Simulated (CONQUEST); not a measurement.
AlN:

```
CELL_PARAMETERS angstrom
3.08863 0.00000 0.00000
0.00000 3.08863 0.00000
0.00000 0.00000 4.36799
ATOMIC_POSITIONS crystal
Al 0.00000 0.00000 0.00000
Al 0.50000 0.50000 0.50000
N 0.00000 0.50000 0.75000
N 0.50000 0.00000 0.25000
```

Measurements of this composition are mostly on another form, of space group No. 186.

```yaml
Program: CONQUEST 1.3
Task: single point
Functional: PBE
Potentials_or_basis: PseudoDojo NC PBE, SZP, grid cutoff 150 Ha
k_mesh: 9 × 9 × 6
Occupations: fermi-dirac, width 0.05 eV
Spin: no spin polarisation
```

On this cell: pressure 9.7 GPa; largest force zero by symmetry; band gap on the k mesh 3.32 eV.

The same run follows on a disturbed copy (atoms moved at random, drawn with an rms of 0.05 Å):

```
CELL_PARAMETERS angstrom
3.08863 0.00000 0.00000
0.00000 3.08863 0.00000
0.00000 0.00000 4.36799
ATOMIC_POSITIONS crystal
Al 0.00846 0.00316 0.99719
Al 0.50846 0.50316 0.49719
N 0.49390 0.99580 0.25200
N 0.99390 0.49580 0.75200
```

Problem. What changes?

Solution. The energy moves by +11.6 meV/atom; pressure 10.3 GPa; largest force 0.848 eV/Å; band gap on the k mesh 3.15 eV.

Forces in eV/Å, atoms in the order of the input:
```
Al  -0.680 -0.408  0.299
Al  -0.680 -0.408  0.299
N    0.662  0.388 -0.299
N    0.662  0.388 -0.299
```

Caveats: the atomic basis is small; an odd mesh through Γ misses points on the zone boundary, where band edges often lie; the basis of atomic orbitals isn't converged, which shifts pressures, moduli and gaps; the run breaks the cell's symmetry a little (some runs).

Of two timed runs behind this (PBE single point), the shorter took 52 s of wall time and the longer 54 s, on one thread of Intel Xeon Platinum 8488C (Sapphire Rapids). Launch command: `Conquest`. The hosts were shared, so the times are rough.
